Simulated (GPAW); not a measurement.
# CdO (P6_3mc) in GPAW: a series of runs, part 2 of 2

GPAW 26.7.0. Earlier steps stand in the parts before.

## (3) Band structure, PW91, spin-orbit coupling, no magnetisation

run.py reads:

```python
import numpy as np
from ase import Atoms
from ase.dft.bandgap import bandgap
from ase.io import write
from ase.units import GPa
from gpaw import GPAW, PW, setup_paths
from gpaw.spinorbit import soc_eigenstates

setup_paths.insert(0, '.')

atoms = Atoms(['Cd', 'Cd', 'O', 'O'],
              cell=[[3.6438946123, 0.0, 0.0],
                    [-1.8219473062, 3.155705303, 0.0],
                    [0.0, 0.0, 5.72849411]],
              scaled_positions=[[0.3333333333, 0.6666666667, 0.99866152],
                                [0.6666666667, 0.3333333333, 0.49866152],
                                [0.3333333333, 0.6666666667, 0.38623848],
                                [0.6666666667, 0.3333333333, 0.88623848]],
              pbc=True)

calc = GPAW(mode=PW(800),
            xc='GGA_X_PW91+GGA_C_PW91',
            kpts={'size': (5, 5, 3), 'gamma': True},
            occupations={'name': 'fermi-dirac', 'width': 0.05},
            nbands=31,
            convergence={'density': 1e-05, 'energy': 1e-05},
            maxiter=150,
            txt='gpaw.txt')
atoms.calc = calc
energy = atoms.get_potential_energy()
forces = atoms.get_forces()
stress = atoms.get_stress()
calc.write('gs.gpw')
write('result.traj', atoms)
print(f'Energy: {energy:.6f} eV')
print('Forces (eV/A):')
print(forces.round(4))
print('Stress (GPa):', (stress / GPa).round(3))
print('Fermi level:', round(calc.get_fermi_level(), 4), 'eV')
print(f'Gap: {bandgap(calc)[0]:.4f} eV, direct: {bandgap(calc, direct=True)[0]:.4f} eV')

path = atoms.cell.bandpath('GMKGALHA,LM,KH', npoints=60, eps=1e-4)
bs_calc = calc.fixed_density(kpts=path, symmetry='off', nbands=47,
                             convergence={'bands': 'CBM+6.0', 'eigenstates': 1e-6}, txt='bands.txt')
bs = bs_calc.band_structure()
bs.write('bs.json')
print(f'Gap on the path: {bandgap(bs_calc)[0]:.4f} eV')

soc = soc_eigenstates(bs_calc, theta=54.7, phi=45)
np.savetxt('soc_bands.dat', soc.eigenvalues(), fmt='%.4f')
mesh = soc_eigenstates('gs.gpw', theta=54.7, phi=45)
np.savetxt('soc_mesh.dat', mesh.eigenvalues(), fmt='%.4f')
print('Fermi level with spin-orbit coupling:', round(mesh.fermi_level, 4), 'eV')
```

Potentials or basis: PAW data sets generated in the run's folder for this functional, pw.

Run with:

```
$ gpaw-setup -f GGA_X_PW91+GGA_C_PW91 Cd O
$ OMP_NUM_THREADS=1 python run.py
```

It converged, with:

```
Free energy             : -16.4971 eV
Pressure                : 1.6 GPa
Largest force           : 0.004 eV/Å
Band gap along the path : none (metal or under the smearing width)
```

Forces in eV/Å, atoms in the order of the input:
```
Cd   0.000  0.000 -0.004
Cd   0.000  0.000 -0.004
O    0.000  0.000  0.002
O    0.000  0.000  0.002
```

Levels at the corners of the path, in eV from the Fermi level:
```
point  band 32  band 33  band 34  band 35  band 36  band 37  band 38  band 39  band 40
    Γ    -0.25    -0.12    -0.12    -0.05    -0.05     0.00     0.00     3.98     3.98
    M    -1.87    -1.00    -1.00    -0.78    -0.78     4.30     4.30     5.68     5.68
    K    -1.53    -1.53    -1.46    -1.46    -1.46     5.86     5.87     5.90     5.90
    Γ    -0.25    -0.12    -0.12    -0.05    -0.05     0.00     0.00     3.98     3.98
    A    -0.37    -0.32    -0.32    -0.32    -0.32     2.26     2.26     2.26     2.26
    L    -1.30    -1.07    -1.07    -1.07    -1.07     4.80     4.80     4.80     4.80
    H    -2.20    -0.97    -0.97    -0.96    -0.96     6.50     6.50     6.54     6.54
    A    -0.37    -0.32    -0.32    -0.32    -0.32     2.26     2.26     2.26     2.26
    L    -1.30    -1.07    -1.07    -1.07    -1.07     4.80     4.80     4.80     4.80
    M    -1.87    -1.00    -1.00    -0.78    -0.78     4.30     4.30     5.68     5.68
    K    -1.53    -1.53    -1.46    -1.46    -1.46     5.86     5.87     5.90     5.90
    H    -2.20    -0.97    -0.97    -0.96    -0.96     6.50     6.50     6.54     6.54
```

Caveat: the k mesh is coarse (spacing up to 0.40 Å⁻¹), so the values aren't converged; spin-orbit coupling was added after a scalar SCF, so levels and gaps hold it while energy, forces, pressure and moments don't; this program's spin-orbit splittings come out too wide for heavy elements.

## (4) Band structure, PBEsol, spin-orbit coupling, no magnetisation

Edit run.py of step 3 so:

```diff
@@ -21,3 +21,3 @@
 calc = GPAW(mode=PW(800),
-            xc='GGA_X_PW91+GGA_C_PW91',
+            xc='PBEsol',
             kpts={'size': (5, 5, 3), 'gamma': True},
```

Potentials or basis: PAW data sets generated in the run's folder for this functional, pw.

Run with:

```
$ gpaw-setup -f PBEsol Cd O
$ OMP_NUM_THREADS=1 python run.py
```

gpaw.txt:

```text
__  _  _
 | _ |_)|_||  |
 |__||  | ||/\| - 26.7.0

Input parameters:
  mode=PW(ecut=800.0),
  convergence={'density': 1e-05, 'energy': 1e-05},
  kpts=MonkhorstPack(size=(5, 5, 3), gamma=True),
  maxiter=150,
  nbands=31,
  occupations=Occupations(name='fermi-dirac', width=0.05),
  xc=XC(name='PBEsol')

Diagonalizing LCAO Hamiltonian
Converting LCAO to pw mode

        Cd
           O

        O  Cd

Atoms  # Å, Bohr magnetons
|   | symbol |         x |        y |        z |    initial magnetic moments |
|---|--------|-----------|----------|----------|-----------------------------|
| 0 |     Cd | -0.000000 | 2.103804 | 5.720827 | ( 0.0000,  0.0000,  0.0000) |
| 1 |     Cd |  1.821947 | 1.051902 | 2.856580 | ( 0.0000,  0.0000,  0.0000) |
| 2 |      O | -0.000000 | 2.103804 | 2.212565 | ( 0.0000,  0.0000,  0.0000) |
| 3 |      O |  1.821947 | 1.051902 | 5.076812 | ( 0.0000,  0.0000,  0.0000) |

Unit cell  # Å
| periodic |         x |        y |        z |  lengths |     angles |
|----------|-----------|----------|----------|----------|------------|
|      yes |  3.643895 | 0.000000 | 0.000000 | 3.643895 |  90.000000 |
|      yes | -1.821947 | 3.155705 | 0.000000 | 3.643895 |  90.000000 |
|      yes |  0.000000 | 0.000000 | 5.728494 | 5.728494 | 120.000000 |

Number of symmetries: 6
Symmetry operations  # r_c * U_cc + t_c -> r_c
|   | kind |            matrix            |
|---|------|------------------------------|
| 0 |  σ   |  1, 1, 0,  0,-1, 0,  0, 0, 1 |
| 1 |  E   |  1, 0, 0,  0, 1, 0,  0, 0, 1 |
| 2 |  C3  |  0, 1, 0, -1,-1, 0,  0, 0, 1 |
| 3 |  σ   |  0,-1, 0, -1, 0, 0,  0, 0, 1 |
| 4 |  σ   | -1, 0, 0,  1, 1, 0,  0, 0, 1 |
| 5 |  C3  | -1,-1, 0,  1, 0, 0,  0, 0, 1 |

BZ-sampling:
  Number of BZ points: 75
[... 131 lines left out ...]
|---------|-|-------------|-------|-------|
|iter:   1| |  -21.271426 | -0.40 |       |
|iter:   2| |  -20.146832 | -1.93 | -0.94 |
|iter:   3| |  -17.743499 | -0.80 | -1.00 |
|iter:   4| |  -17.704064 | -3.03 | -1.52 |
|iter:   5| |  -17.688216 | -3.37 | -1.74 |
|iter:   6| |  -17.688183 | -4.98 | -2.90 |
|iter:   7| |  -17.688206c| -6.03 | -3.25 |
|iter:   8| |  -17.688205c| -7.43c| -4.39 |
|iter:   9| |  -17.688205c| -8.20c| -4.73 |
|iter:  10| |  -17.688205c| -7.81c| -4.83 |
|iter:  11| |  -17.688205c| -8.26c| -5.28c|

Converged in 11 steps
Energy contributions relative to reference atoms: (reference = -308272.554572)

Energy contributions:
  Kinetic:          45.870233
  Coulomb:         -42.240421
  Zero:              0.440445
  External:          0.000000
  Xc:              -21.756911
  Entropy:          -0.003104
  Spinorbit:         0.000000
  ----------------------------
  Free energy:     -17.689757
  Extrapolated:    -17.688205

dipole moment: (-0.000009, -0.000014, 19.988128)  # |e|*Ang

Fermi level: 3.621
Eigenvalues  # (at kpt = [0.000, 0.000, 0.000])
| band index |      eig [eV] | occ [0-2] |
|------------|---------------|-----------|
|          0 |       -13.168 |     2.000 |
|        ... |               |           |
|         11 |        -2.123 |     2.000 |
|         12 |        -0.409 |     2.000 |
|         13 |         2.946 |     2.000 |
|         14 |         2.946 |     2.000 |
|         15 |         3.286 |     1.998 |
|         16 |         3.495 |     1.852 |
[... 8 lines left out ...]
|         25 |        16.447 |     0.000 |
|         26 |        17.651 |     0.000 |
|        ... |               |           |
|         30 |        20.484 |     0.000 |

No gap
No difference between direct/indirect transitions

Forces  # eV/Ang
|        x |        y |        z |
|----------|----------|----------|
|  0.00000 | -0.00000 |  0.00333 |  # Cd   0
| -0.00000 |  0.00000 |  0.00324 |  # Cd   1
| -0.00000 |  0.00000 | -0.00322 |  # O    2
|  0.00000 | -0.00000 | -0.00322 |  # O    3

Stress tensor  # eV/Ang^3
|         x |        y |         z |
|-----------|----------|-----------|
|  0.016672 | 0.000000 | -0.000000 |
|  0.000000 | 0.016672 |  0.000000 |
| -0.000000 | 0.000000 |  0.015956 |

# Writing to gs.gpw (mode='')
```

bands.txt:

```text
Diagonalizing LCAO Hamiltonian
Converting LCAO to pw mode
convergence criteria:
- Maximum integral of absolute [eigenst]ate change: 1e-06 eV^2 / valence electron
maximum number of iterations: 150

SCF iterations
|iter     | |      energy | eigst |  dens |
|---------|-|-------------|-------|-------|
|iter:   1| |             | +0.60 |       |
[... 65 lines left out ...]
         [0.5       , 0.        , 0.125     ],
         [0.5       , 0.        , 0.        ],
         [0.33333333, 0.33333333, 0.        ],
         [0.33333333, 0.33333333, 0.1       ],
         [0.33333333, 0.33333333, 0.2       ],
         [0.33333333, 0.33333333, 0.3       ],
         [0.33333333, 0.33333333, 0.4       ],
         [0.33333333, 0.33333333, 0.5       ]])),
  maxiter=150,
  nbands=47,
  occupations=Occupations(name='fermi-dirac', width=0.05),
  symmetry=Symmetry(point_group=False, time_reversal=False),
  xc=XC(name='PBEsol')
```

Results:

* Free energy: -17.6898 eV
* Pressure: -2.6 GPa
* Largest force: 0.003 eV/Å
* Band gap on the k mesh: 0.05 eV, direct
* Band gap along the path: 0.03 eV, indirect (least direct gap 0.05 eV)

Forces in eV/Å, atoms in the order of the input:
```
Cd   0.000  0.000  0.003
Cd   0.000  0.000  0.003
O    0.000  0.000 -0.003
O    0.000  0.000 -0.003
```

Levels at the corners of the path, in eV from the valence-band top:
```
point  band 34  band 35  band 36  band 37  band 38  band 39
    Γ    -0.11    -0.02    -0.02     0.03     0.03     3.91
    M    -0.99    -0.77    -0.77     4.26     4.26     5.58
    K    -1.46    -1.46    -1.46     5.84     5.85     5.88
    Γ    -0.11    -0.02    -0.02     0.03     0.03     3.91
    A    -0.30    -0.30    -0.30     2.21     2.21     2.21
    L    -1.06    -1.06    -1.06     4.71     4.71     4.71
    H    -0.96    -0.95    -0.95     6.47     6.47     6.52
    A    -0.30    -0.30    -0.30     2.21     2.21     2.21
    L    -1.06    -1.06    -1.06     4.71     4.71     4.71
    M    -0.99    -0.77    -0.77     4.26     4.26     5.58
    K    -1.46    -1.46    -1.46     5.84     5.85     5.88
    H    -0.96    -0.95    -0.95     6.47     6.47     6.52
```

Caveat: the k mesh is coarse; spin-orbit coupling was added after a scalar SCF, so levels and gaps hold it while energy, forces, pressure and moments don't; this program's spin-orbit splittings come out too wide for heavy elements.

## (5) The runs side by side

| task | level | potentials or basis | spin | band path | band points | spin axis theta (degrees) | spin axis phi (degrees) | soc after scf | pressure (GPa) |
| --- | --- | --- | --- | --- | --- | --- | --- | --- | --- |
| equation of state | C09-vdW | GPAW PAW data sets (gpaw-data 1.2.1), pw | off | - | - | - | - | - | - |
| band structure | PW91 | PAW data sets generated in the run's folder for this functional, pw | SOC, no magnetisation | GMKGALHA,LM,KH | 60 | 54.7 | 45 | second variation | 1.6 |
| band structure | PBEsol | PAW data sets generated in the run's folder for this functional, pw | SOC, no magnetisation | GMKGALHA,LM,KH | 60 | 54.7 | 45 | second variation | -2.6 |

Alike in all rows: cell as given; k mesh 5 × 5 × 3; cutoff (eV) 800; smearing fermi-dirac 0.05 eV; the mesh is coarse, so values aren't converged.

Caveats: some runs use coarse meshes; spin-orbit coupling was added after a scalar SCF, so levels and gaps hold it while energy, forces, pressure and moments don't (some runs); this program's spin-orbit splittings come out too wide for heavy elements (some runs); the PAW data sets were made with another functional, which shifts forces and pressure a little (some runs).

Total energies depend on the potentials used, so only differences within one code and one set of settings carry meaning.
